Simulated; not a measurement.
**EuS (Fm-3m): relaxations under a series of pressures from a Python script**

How does EuS (Fm-3m) give way under pressure? A script is to give relaxations under a series of pressures; the system is EuS (Fm-3m).

The COD entry's cell or inner coordinates are ideal or old and differ from later refinements, so a difference from it is no clean test against experiment.

Program: an electronic-structure code through its Python package. Level of theory: DFT PBEsol, plane waves, PAW. These are calculated values, not measurements.

## 1. Starting point

Symmetry: Fm-3m, No. 225, cubic system. The conventional cell has a = 5.957 Å, b = 5.957 Å, c = 5.957 Å, α = 90.00°, β = 90.00°, γ = 90.00°. Around Eu (site symmetry m-3m) lie 6 S at 2.98 Å. S (site symmetry m-3m) is surrounded by 6 Eu at 2.98 Å.

No structure file is read: the coordinates are typed or built in the script.

## 2. Script

Input file compress_eus.py:

```python
'''Volume and enthalpy of EuS against pressure.'''

import logging
import sys
import warnings

import dft
import numpy as np

logging.basicConfig(stream=sys.stdout, format='%(levelname)s:%(name)s:%(message)s')
log = logging.getLogger('eus')
log.setLevel(logging.INFO)

def edges_and_angles(cell):
    cell = np.asarray(cell)
    a, b, c = np.linalg.norm(cell, axis=1)
    cosines = cell[1] @ cell[2] / (b * c), cell[0] @ cell[2] / (a * c), cell[0] @ cell[1] / (a * b)
    return (a, b, c, *np.degrees(np.arccos(cosines)))

warnings.simplefilter('ignore', dft.DeckWarning)

vectors = np.array([
    [0.0, 2.9785, 2.9785],
    [2.9785, 0.0, 2.9785],
    [2.9785, 2.9785, 0.0],
])
structure = (
    dft.Lattice.of(vectors)
    .atom('Eu', (0.0, 0.0, 0.0))
    .atom('S', (0.5, 0.5, 0.5))
    .moments(Eu=7)
)

calc = (
    structure.calculation()
    .functional(dft.Functional.PBESOL)
    .basis(41 * dft.Ry)
    .kpoints(11, center='gamma')
    .occupations('fermi_dirac', width=0.15)
    .spin('collinear')
)

# H = F + PV, with 1 GPa A^3 = 1/160.21766 eV
rows = []
for pressure in [-2, 0, 2, 5, 10]:
    done = calc.relax(cell=True, pressure=pressure, force_tolerance=0.02).run(threads=1, pin='off')
    cell = done.lattice.cell_ang
    n_atoms = len(done.lattice.sites)
    volume = abs(np.linalg.det(cell)) / n_atoms
    enthalpy = done.report['free_energy_ev'] / n_atoms + pressure * volume / 160.21766
    rows.append((pressure, volume, enthalpy, *edges_and_angles(cell)))
    log.info(f'{pressure} GPa done: {volume:.4f} A^3/atom')

log.info(' P (GPa)  V (A^3/atom)  H (eV/atom)     a       b       c')
for row in rows:
    log.info('{:8.1f} {:12.4f} {:14.5f} {:7.4f} {:7.4f} {:7.4f}'.format(*row[:6]))
p, v = np.array([row[0] for row in rows], float), np.array([row[1] for row in rows])
print('mean bulk modulus between rows (GPa):', np.round(-np.diff(p) / np.diff(np.log(v)), 1))
```

## 3. The run

Command:

```
> python compress_eus.py
```

Log:

```text
INFO:eus:-2 GPa done: 24.2630 A^3/atom
INFO:eus:0 GPa done: 23.4314 A^3/atom
INFO:eus:2 GPa done: 22.7167 A^3/atom
INFO:eus:5 GPa done: 21.8489 A^3/atom
INFO:eus:10 GPa done: 20.7023 A^3/atom
INFO:eus: P (GPa)  V (A^3/atom)  H (eV/atom)     a       b       c
INFO:eus:    -2.0      24.2630    -4777.25157  4.0941  4.0941  4.0941
INFO:eus:     0.0      23.4314    -4776.95412  4.0468  4.0468  4.0468
INFO:eus:     2.0      22.7167    -4776.66622  4.0053  4.0053  4.0053
INFO:eus:     5.0      21.8489    -4776.24921  3.9536  3.9536  3.9536
INFO:eus:    10.0      20.7023    -4775.58608  3.8832  3.8832  3.8832
mean bulk modulus between rows (GPa): [57.3 64.6 77.  92.8]
```

Wall time 5.6 min (1 thread of Arm Neoverse V2, shared host); peak memory 0.54 GiB.

## 4. The engine's runs

One row for each of the 5 runs:

```tsv
run	pressure asked (GPa)	energy from run 2 (meV/atom)	final volume (Å³/atom)	pressure (GPa)	moment (μB/cell)	SCF cycles in all	CPU time (s)
1	-2	5.43	24.26	-2.01	6.88	45	64
2	0	0.00	23.43	-0.02	6.86	46	64
3	2	4.33	22.72	2.02	6.84	38	54
4	5	23.06	21.85	5.00	6.82	55	75
5	10	75.90	20.70	9.99	6.78	56	77
```

Energies are free energies F = E - TS of the smeared occupations. 

## 5. Path of the relaxation of run 1

Relaxation path:

```
step  E - E(step 1) (eV/cell)  largest force component (eV/Å)  pressure (GPa)  volume (Å³)
   1                   0.0000                          0.0000           -5.68        52.85
   2                  -0.1161                          0.0000           -1.03        47.67
   3                  -0.1061                          0.0000           -2.15        48.66
   4                  -0.1079                          0.0000           -2.01        48.53
   5                  -0.1078                          0.0000           -2.01        48.53
```

Step 1 is the start. Step 5 repeats the geometry before it on a plane-wave basis chosen anew for that cell, so its energy need not be comparable with the rows above.

Lengths and angles in the start's conventional setting:

«Before» is this run's own start.

|  | before | after | change |
| --- | --- | --- | --- |
| a (Å) | 5.957 | 5.790 | -2.8 % |
| b (Å) | 5.957 | 5.790 | -2.8 % |
| c (Å) | 5.957 | 5.790 | -2.8 % |
| volume (Å³/atom) | 26.42 | 24.26 | -8.2 % |
| shortest distance (Å) | 2.978 | 2.895 | -2.8 % |
| space group (0.01 Å) | Fm-3m | Fm-3m | same |

The run keeps the 48 symmetry operations of the start, so it could not have lowered the symmetry.

Under a set pressure the enthalpy E + pV is minimised, so E itself may rise.

## 6. How the relaxation of run 5 went

The steps of the relaxation:

```
step  E - E(step 1) (eV/cell)  largest force component (eV/Å)  pressure (GPa)  volume (Å³)
   1                   0.0000                          0.0000           -5.68        52.85
   2                  -0.1109                          0.0000            1.93        45.49
   3                   0.1663                          0.0000           14.79        39.67
   4                   0.0178                          0.0000            9.38        41.65
   5                   0.0328                          0.0000            9.99        41.40
   6                   0.0331                          0.0000            9.99        41.40
```

Step 1 is the start. Step 6 repeats the geometry before it on a plane-wave basis chosen anew for that cell, so its energy need not be comparable with the rows above.

Lengths and angles in the start's conventional setting:

«Before» is this run's own start.

|  | before | after | change |
| --- | --- | --- | --- |
| a (Å) | 5.957 | 5.492 | -7.8 % |
| b (Å) | 5.957 | 5.492 | -7.8 % |
| c (Å) | 5.957 | 5.492 | -7.8 % |
| volume (Å³/atom) | 26.42 | 20.70 | -21.7 % |
| shortest distance (Å) | 2.978 | 2.746 | -7.8 % |
| space group (0.01 Å) | Fm-3m | Fm-3m | same |

The run keeps the 48 symmetry operations of the start, so it could not have lowered the symmetry.

Under a set pressure the enthalpy E + pV is minimised, so E itself may rise.

## 7. Results

```
                                   quantity             value
bulk modulus between neighbouring pressures  57.3 to 92.8 GPa
                              runs compared                 5
                            range of energy    75.90 meV/atom
```

In words: The crystal stiffens as it is compressed. The volume falls from 24.26 Å³ an atom at -2 GPa to 20.70 at 10 GPa, by 14.7 %. Between -2 and 0 GPa, -V dP/dV is about 57 GPa, a mean over that step. In run 1, the volume shrank by 8.2 % over 3 moves under the -2 GPa asked, and the space group stayed Fm-3m. In run 5, over 4 moves the cell shrank by 21.7 % in volume under the 10 GPa asked, and the space group stayed Fm-3m. Reading the output:
- Open f shells: without a Hubbard U, without spin-orbit coupling; the state reached hangs on the start and needn't be the lowest.
- Without U the f states sit at the Fermi level and can close a real gap.
- At a fixed pressure a relaxation lowers the enthalpy F + PV, while F alone can rise.
- The smearing is wide enough that free energy and stress hold a thermal part of the electrons.
- Of the deposited cell: the entry's cell lengths or inner coordinates differ somewhat from later room-temperature determinations.
- Symmetry holds the cell in this phase, so another phase that may be stable under pressure is not reached.
